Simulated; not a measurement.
CCl4 on a (111) slab of ZrO₂ (Fm-3m (No. 225)), 9 planes, outer planes O (top) and O (bottom), 1 a cell of 44.8 Å², relaxed and still whole (its atoms last):

```
CELL_PARAMETERS angstrom
7.19490 0.00000 0.00000
-3.59745 6.23097 0.00000
0.00000 0.00000 27.71387
ATOMIC_POSITIONS crystal
O 0.50000 0.50000 0.28866
O 0.50000 0.00000 0.28866
O 0.00000 0.50000 0.28866
O 0.00000 0.00000 0.28866
Zr 0.33333 0.16667 0.31516
Zr 0.33333 0.66667 0.31516
Zr 0.83333 0.16667 0.31516
Zr 0.83333 0.66667 0.31516
O 0.66667 0.33333 0.34166
O 0.66667 0.83333 0.34166
O 0.16667 0.33333 0.34166
O 0.16667 0.83333 0.34166
O 0.83333 0.66667 0.39465
O 0.83333 0.16667 0.39465
O 0.33333 0.66667 0.39465
O 0.33333 0.16667 0.39465
Zr 0.66574 0.33288 0.42096
Zr 0.66731 0.83288 0.42042
Zr 0.16748 0.33315 0.42090
Zr 0.16692 0.83328 0.42126
O 0.99523 0.50038 0.44688
O 0.00526 0.99997 0.44919
O 0.50179 0.49634 0.44860
O 0.49795 0.00331 0.44698
O 0.17380 0.82310 0.50036
O 0.16440 0.34393 0.49832
O 0.66146 0.83694 0.49674
O 0.67171 0.32744 0.50095
Zr 0.99368 0.49525 0.52483
Zr 0.00079 0.00344 0.52687
Zr 0.49836 0.50435 0.52671
Zr 0.50147 0.99334 0.52490
O 0.35271 0.66857 0.55748
O 0.32459 0.16768 0.55320
O 0.82947 0.67509 0.55142
O 0.83825 0.15786 0.55583
Cl 0.86723 0.53725 0.73235
C 0.84853 0.58912 0.67037
Cl 0.86032 0.84071 0.66415
Cl 0.07087 0.59720 0.63865
Cl 0.60219 0.38114 0.64630
```

Theory: DFT PBE+D3(BJ), scalar-relativistic, plane waves, PAW. Plane waves to 420 eV, a k mesh through Γ of 3×3×1 on the computed 41-atom cell and Gaussian smearing (0.05 eV); no spin polarisation. The cell repeats along c with a dipole correction in the vacuum.

It binds with 0.59 eV a molecule against the clean slab and the free molecule (no zero-point or thermal terms); its shortest contact is Cl–O 2.90 Å. Take first-order desorption with no barrier to adsorption, no reaction on the face and an assumed prefactor of 10^13 s⁻¹.

(1) How long does a molecule stay at 573 K?

(2) Where does its peak lie in a desorption experiment heated at 1 K/s?

(3) Is this physisorption or chemisorption?

Answers

(1) τ = ν⁻¹·exp(E/k_BT) with k_BT = 0.0494 eV: E/k_BT = 11.9, so τ ≈ 2×10^-8 s. At about one hit a site a second (10⁻⁶ mbar) the coverage is near τ × 1 s⁻¹, so a layer needs roughly 6×10^1 mbar.

(2) The peak obeys E/(k_B·T_p²) = (ν/β)·exp(−E/k_BT_p). Solving gives T_p ≈ 215 K (E/k_BT_p = 31.8). An error of 0.1 eV in E moves it by about 36 K, and larger molecules have larger prefactors, which lowers it.

(3) The tightest contact, Cl–Zr 3.22 Å, is 1.16 times the sum of covalent radii, and deformation and lateral interaction add up to -0.02 eV; about 0.02 e cross the plane between them. It lies between the two: closer or more distorted than a van der Waals contact, longer than a covalent bond.

The reference crystal is the fluorite-type form of ZrO2, which isn't its usual structure.

Wall time of the runs, where recorded: PBE+D3(BJ) cell relaxation (3 atoms), 1.8 s on 4 threads; PBE+D3(BJ) single point (3 runs, 5 to 41 atoms), 4 to 67 s each on 4 threads; PBE+D3(BJ) relaxation (4 runs, 5 to 41 atoms), 9.5 s to 43 min each on 4 to 8 threads. They ran on various Arm Neoverse and Intel Xeon processors. Launch command of the longest: `dft run input.yaml --threads 4 --pin off --max-ram 10240MiB --backend cpu --events-out ev --progress --plain --runs-dir out`. The times give a sense of scale, and aren't a controlled comparison. The hosts were shared, and the program was a development build.
